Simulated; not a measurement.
Input file of a DFT run on EuIrGe3 with the program:

```yaml
crystal:
  lattice:
    - [-2.2428906643, 2.2428906643, 5.0808619556]
    - [2.2428906643, -2.2428906643, 5.0808619556]
    - [2.2428906643, 2.2428906643, -5.0808619556]
  atoms:
    - { symbol: Eu, position: [-0.0003294824, -0.0003294824, 0.0], spin: 7.6 }
    - { symbol: Ge, position: [0.2444443811, 0.7444443811, 0.5] }
    - { symbol: Ge, position: [0.7444443811, 0.2444443811, 0.5] }
    - { symbol: Ge, position: [0.6122512437, 0.5855000512, 0.0267511925] }
    - { symbol: Ir, position: [0.348540669, 0.348540669, 0.0] }
basis:
  ecutwfc: 420
  ecutrho_ratio: 4
kpoints:
  mp_grid: { grid: [8, 8, 8] }
hamiltonian:
  xc: pbe
  hubbard: { sites: [{ species: Eu, l: f, u_eff: 6.0 }] }
scf:
  occupations: { method: gaussian, width: 0.05 }
  lower_state_search: "off"
output:
  forces: true
  stress: true
  eigenvalues: true
  populations: true
  hubbard: { sites: [{ species: Eu, l: f }] }
  write_density: true
  write_potential: true
  elf: true
  volumetric_format: npy
magnetization:
  spin_polarized: true
checkpoint:
  read: start.run
```

Launched as:
```sh
dft run input.yaml --threads 4 --pin off --max-ram 7168MiB --backend cpu --events-out ev --progress --plain --runs-dir out
```

The folder start.run holds the converged state of an earlier run on the same cell; the run starts from that state's density and uses only the symmetry operations that the state has.

The chain of runs began from a structure of the Materials Project database, expanded in volume; all values here are this work's own. Such entries can be computed or ordered models and not known phases.

Q: Predict the main results.

A: Pressure 0.2 GPa, gap on the mesh zero (metallic), site spin moments Eu 6.89 μB, largest force component 0.482 eV/Å (PBE+U, scalar-relativistic).

The output:

```
Eu: projections on atomic orbitals take those of the free atom [Kr 4d10] 4f7 5s2 5p6 5d0 6s2, of charge +0.00 (hamiltonian.pseudopotentials.projection_atoms); the dataset's partial waves leave at most 1.0e-3 of an orbital's norm unspanned inside its sphere
Ge: projections on atomic orbitals take those of the free atom [Ar] 3d10 4s2 4p2, of charge +0.00 (hamiltonian.pseudopotentials.projection_atoms); the dataset's partial waves leave at most 1.2e-6 of an orbital's norm unspanned inside its sphere
Ir: projections on atomic orbitals take those of the free atom [Kr 4d10 4f14] 5s2 5p6 5d7 6s2, of charge +0.00 (hamiltonian.pseudopotentials.projection_atoms); the dataset's partial waves leave at most 8.4e-5 of an orbital's norm unspanned inside its sphere
Pseudopotentials: kind: paw
Pseudopotential: Eu, paw, valence charge 17, recommended cutoff 420 eV (normal), Eu.paw
Pseudopotential: Ge, paw, valence charge 14, recommended cutoff 420 eV (normal), Ge.paw
Pseudopotential: Ir, paw, valence charge 17, recommended cutoff 420 eV (normal), Ir.paw
Crystal: 5 atoms, lattice volume = 102.238 Å³
Basis set: ecut = 420 eV, 1985 PW (Γ), exchange–correlation on 90×90×90 points (8 copies of the dense FFT grid, shifted against one another)
Bands: 51, of which v1, the nominal top of the filled ones, is band 38 counted from 1 (37 counted from 0)
Symmetry: 2 space group operations
Space group: Cm (ITA 8), of the structure as read, at distance tolerance 4.7e-5 Å
Magnetic group: BNS 8.32 (UNI 39), of the structure as read, at distance tolerance 4.7e-5 Å
k-points: 150 of 512 (time reversal used)
Initial density: read from a saved state, or passed on in memory by an earlier SCF of this step, an earlier step, the calling program or the single point that the run made first, carried with its atoms to this geometry
Starting moments: Σ|m| = 7.6 μB on 1 of 5 sites; this step starts from the density that it was given
Initial wavefunctions: pseudopotential atomic-orbital guess
Functional: x = pbe(κ = 0.804, μ = 0.21951), c = pbe(β = 0.06672)
iter 1 solved again at ethr=1.40e-5 eV; its pass at ethr=3.10e-3 eV (dr2=1.07e-2 eV) is discarded
```

```
SCF iter   1: F=—  HF=-33589.315905 eV  |F-HF|=—  |Δ(HF+E_count)|=         —  Δρ=1.99e-3 (↑1.99e-3 ↓1.95e-3)  dr2=1.07e-2  dr2_m=1.62e-5  M=6.963 μB ∫|m|=7.167 μB  β_m=0.30  ethr=1.40e-5  ⟨swp⟩=2.1  Hψ=86222  notcnv=0
SCF iter   2: F=—  HF=-33589.315055 eV  |F-HF|=—  |Δ(HF+E_count)|=   8.50e-4  Δρ=1.47e-3 (↑1.47e-3 ↓1.45e-3)  dr2=6.76e-3  dr2_m=7.35e-6  M=6.963 μB ∫|m|=7.167 μB  β_m=0.65  ethr=1.40e-5  ⟨swp⟩=1.0  Hψ=15300  notcnv=0
SCF iter   3: F=—  HF=-33589.313913 eV  |F-HF|=—  |Δ(HF+E_count)|=   1.14e-3  Δρ=2.73e-4 (↑2.72e-4 ↓2.73e-4)  dr2=2.04e-4  dr2_m=9.67e-7  M=6.963 μB ∫|m|=7.167 μB  β_m=0.82  ethr=8.90e-6  ⟨swp⟩=2.0  Hψ=26579  notcnv=0
SCF iter   4: F=—  HF=-33589.313876 eV  |F-HF|=—  |Δ(HF+E_count)|=   3.71e-5  Δρ=9.16e-5 (↑9.16e-5 ↓7.20e-5)  dr2=4.35e-5  dr2_m=9.37e-7  M=6.963 μB ∫|m|=7.167 μB  β_m=0.73  ethr=2.69e-7  ⟨swp⟩=2.2  Hψ=24226  notcnv=0
SCF iter   5: F=—  HF=-33589.313866 eV  |F-HF|=—  |Δ(HF+E_count)|=   9.80e-6  Δρ=5.10e-5 (↑5.10e-5 ↓3.55e-5)  dr2=9.60e-6  dr2_m=3.63e-7  M=6.963 μB ∫|m|=7.167 μB  β_m=0.71  ethr=5.73e-8  ⟨swp⟩=2.0  Hψ=24865  notcnv=0
SCF iter   6: F=—  HF=-33589.313865 eV  |F-HF|=—  |Δ(HF+E_count)|=   1.46e-6  Δρ=2.55e-5 (↑2.55e-5 ↓2.01e-5)  dr2=2.28e-6  dr2_m=7.63e-8  M=6.963 μB ∫|m|=7.167 μB  β_m=0.82  ethr=1.26e-8  ⟨swp⟩=2.1  Hψ=23767  notcnv=0
SCF iter   7: F=—  HF=-33589.313865 eV  |F-HF|=—  |Δ(HF+E_count)|=   3.92e-7  Δρ=1.55e-5 (↑1.55e-5 ↓8.83e-6)  dr2=4.49e-7  dr2_m=3.93e-8  M=6.963 μB ∫|m|=7.167 μB  β_m=0.68  ethr=3.00e-9  ⟨swp⟩=2.0  Hψ=24862  notcnv=0
SCF iter   8: F=-33589.313865 eV  HF=-33589.313865 eV  |F-HF|=1.03e-8  |Δ(HF+E_count)|=   2.43e-7  Δρ=3.09e-6 (↑3.09e-6 ↓2.92e-6)  dr2=3.52e-8  dr2_m=1.87e-10  M=6.963 μB ∫|m|=7.167 μB  ethr=1.32e-10  ⟨swp⟩=11.2  Hψ=118602  notcnv=0
```

```
SCF 1 converged in 8 iterations: F = -33589.313865 eV  dr2 = 3.52e-8
SCF converged after 8 iterations
Magnetization: 6.9626 μB (41.4813 up, 34.5187 down)
Absolute magnetization: 7.1658 μB (∫|ρ↑−ρ↓|, with the PAW one-centre terms)
Per-site moments (μB) at R_I (Å): [(6.89488, 1.32373), (-0.01151, 1.02292), (-0.01146, 1.02292), (-0.01038, 0.99450), (-0.03647, 0.99450)]
Free energy (F): -33589.313865 eV
E sigma→0 (E₀):  -33589.312620 eV
Entropy (-TS):   -0.002490 eV (-0.498 meV/atom)
Fermi energy:    13.086384 eV
--- Forces (eV/Å), atoms counted from 1 ---
  atom   1  Eu     0.00000000     0.22649101    -0.02422471
  atom   2  Ge     0.00000000     0.16293611     0.05620977
  atom   3  Ge     0.00000000     0.01550195    -0.00377485
  atom   4  Ge     0.00000000    -0.48229945    -0.04665462
  atom   5  Ir     0.00000000     0.07732384     0.01841117
--- Stress (GPa, compression-positive) ---
        0.171010       0.000000       0.000000
        0.000000       0.368999       0.087188
        0.000000       0.087186       0.084358
  P = ⅓ Tr σ = 0.2081 GPa (2.081 kbar)
--- Band table (eV; the first three rows and the last of 300) ---
  k-point 0 ↑: bands = ["-78.6528", "-35.5871", "-35.5821", "-35.5724", "-27.0779", "-11.3793", "-11.3640", "-11.3542", "-11.3430", "-11.3403", "-11.2740", "-11.2659", "-11.2586", "-11.2560", "-11.2328", "-11.2299", "-11.2005", "-11.1985", "-11.1879", "-11.1815", "-6.0160", "-5.9294", "-5.9272", "1.3508", "5.9591", "5.9735", "8.6314", "8.6401", "9.3126", "10.5444", "10.6711", "10.7316", "11.2304", "11.2345", "11.2965", "11.2968", "11.4217", "11.4328", "11.5120", "12.1239", "12.1460", "13.8204", "13.8256", "14.5394", "15.0400", "16.9073", "17.5350", "17.5589", "17.7569", "17.9108", "18.8395"]
  k-point 1 ↑: bands = ["-78.6528", "-35.5871", "-35.5823", "-35.5724", "-27.0774", "-11.3783", "-11.3575", "-11.3542", "-11.3446", "-11.3398", "-11.2735", "-11.2683", "-11.2625", "-11.2533", "-11.2334", "-11.2294", "-11.2025", "-11.2003", "-11.1883", "-11.1823", "-6.0130", "-5.9433", "-5.9380", "1.5885", "5.6240", "5.9624", "8.2995", "8.7708", "9.6399", "10.4397", "10.6790", "10.8503", "11.2391", "11.2556", "11.2782", "11.2949", "11.3337", "11.4769", "11.5069", "12.2896", "12.4591", "12.6285", "13.2711", "15.0499", "15.8561", "16.3154", "17.1856", "17.5039", "18.0796", "18.7388", "18.9216"]
  k-point 2 ↑: bands = ["-78.6527", "-35.5873", "-35.5827", "-35.5725", "-27.0761", "-11.3757", "-11.3581", "-11.3493", "-11.3403", "-11.3356", "-11.2905", "-11.2717", "-11.2555", "-11.2464", "-11.2337", "-11.2290", "-11.2076", "-11.2039", "-11.1904", "-11.1837", "-6.0071", "-5.9725", "-5.9632", "2.2530", "5.0303", "5.8017", "7.9774", "9.0760", "9.6010", "9.9450", "10.6013", "11.1079", "11.2382", "11.2584", "11.2765", "11.2986", "11.3541", "11.4477", "11.6103", "11.7254", "11.8403", "12.5215", "14.0794", "15.2960", "16.0015", "16.9310", "17.2991", "17.5657", "17.9959", "18.6156", "19.1085"]
  k-point 149 ↓: bands = ["-78.6730", "-35.6131", "-35.6072", "-35.5981", "-23.9538", "-11.3841", "-11.3663", "-11.3581", "-11.3471", "-11.3432", "-11.2793", "-11.2685", "-11.2615", "-11.2527", "-11.2356", "-11.2327", "-11.2063", "-11.2019", "-11.1905", "-11.1842", "-3.7918", "-3.6098", "-3.6072", "2.0715", "4.6284", "5.8347", "8.9928", "9.0829", "9.1409", "10.7698", "10.9793", "11.0048", "11.5036", "13.0235", "15.2030", "15.2107", "15.6502", "15.8449", "16.0934", "16.6557", "16.6668", "17.0952", "17.4579", "18.4981", "18.9161", "18.9480", "20.6157", "21.6102", "22.0651", "22.0660", "22.1758"]
--- Löwdin populations: 5 sites ---
  site symbol       q [e]    m [muB]
     0     Eu     17.0020     7.0740
     1     Ge     14.0466    -0.0202
     2     Ge     14.0493    -0.0206
     3     Ge     14.0551    -0.0258
     4     Ir     16.6494    -0.0436
--- Occupation matrices: 1 shell (run DFT+U table (all-electron-ortho-atomic); ε = 2.42e-4) ---
  Eu0 f_4F up     Tr n = 6.9513  λ = 0.989 0.990 0.992 0.992 0.994 0.997 0.997
  Eu0 f_4F dn     Tr n = 0.0130  λ = 0.001 0.001 0.002 0.002 0.002 0.002 0.003
```

Cost: 17 s on 4 threads of AMD EPYC 9R45 96-Core Processor (Zen 5), with other jobs on the host, peak memory 1.7 GiB.

Scalar-relativistic only: spin–orbit splittings of the heavy atoms' levels are missing. Site moments are of spin, integrated over atomic spheres. Only parallel moments were tried, so the real magnetic order may be another.
